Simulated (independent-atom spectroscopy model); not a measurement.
## Electron backscattering and penetration of NbCu₃S₄

Material: NbCu₃S₄, density 4.11 g/cm³ (from a cell in the Crystallography Open Database). Simulated by single-scattering Monte Carlo in a thick homogeneous target (6000 tracks per energy, so values carry statistical noise): Dirac partial-wave elastic cross sections of free atoms and continuous slowing down by the Joy-Luo formula, without straggling or secondary electrons. Tracks are followed down to 3 % of the beam energy or 100 eV, whichever is larger.

Beam tilt 30° from the normal.

| beam (keV) | backscatter coefficient | mean exit energy / beam energy | depth holding 99 % of tracks (nm) | median deposition depth (nm) | radius holding 90 % of exits (nm) |
| --- | --- | --- | --- | --- | --- |
| 5 | 0.31 | 0.69 | 220 | 67 | 130 |
| 15 | 0.32 | 0.70 | 1300 | 400 | 780 |
| 25 | 0.32 | 0.70 | 3100 | 950 | 1800 |

Run: 1.5 s of CPU time on 1 thread of Intel(R) Xeon(R) Processor @ 2.60GHz (shared host), peak memory 0.87 GiB.
